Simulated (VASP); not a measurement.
**Results of a VASP single-point calculation on AgI (strained database structure)**

POSCAR

```
Ag I
 1.0000000000000000
     0.0808514935000000    3.0625565719000001    3.0625565719000001
     3.0625565719000001    0.0808514935000000    3.0625565719000001
     3.1434080654000001    3.1434080654000001    0.0000000000000000
 Ag  I
   1   1
Cartesian
  0.0000000000000000  0.0000000000000000  0.0000000000000000
  3.1434080654000001  3.1434080654000001  3.0625565719000001
```

| Property | Result |
| --- | --- |
| gap between bands v and c | 0.64 eV |
| least direct gap | 2.16 eV |

Band v is the last that the valence electrons fill when counted band by band, and c is the next. Levels in eV from the top of v:

```csv
point,v−1,v,c,c+1
Γ,-1.35,-1.18,0.98,7.83
X,-2.43,-2.43,0.67,5.57
K,-2.46,-1.20,2.13,5.92
L,0.00,0.00,3.45,5.35
W,-2.57,-1.95,3.06,5.90
```

Task: Which of these levels of theory gave these results?
A. LDA
B. PBE0
C. PBE
D. r²SCAN
E. PBE with spin–orbit coupling
F. HSE06
G. PBEsol

Result: C.

The INCAR was:

```
NELM = 120
ENCUT = 520
IBRION = -1
NSW = 0
LWAVE = .FALSE.
SIGMA = 0.02
LASPH = .TRUE.
ISMEAR = -1
EDIFF = 1E-7
LREAL = .FALSE.
GGA = PE
NBANDS = 16
ISIF = 2
PREC = Accurate
LCHARG = .FALSE.
```

Timing: the PBE single point behind this (2 atoms in its input) took 76 s on one MPI rank of Intel Xeon Platinum 8488C. Launch command: `mpirun -np 1 vasp_std`. The host was shared with other jobs, which can slow a run.
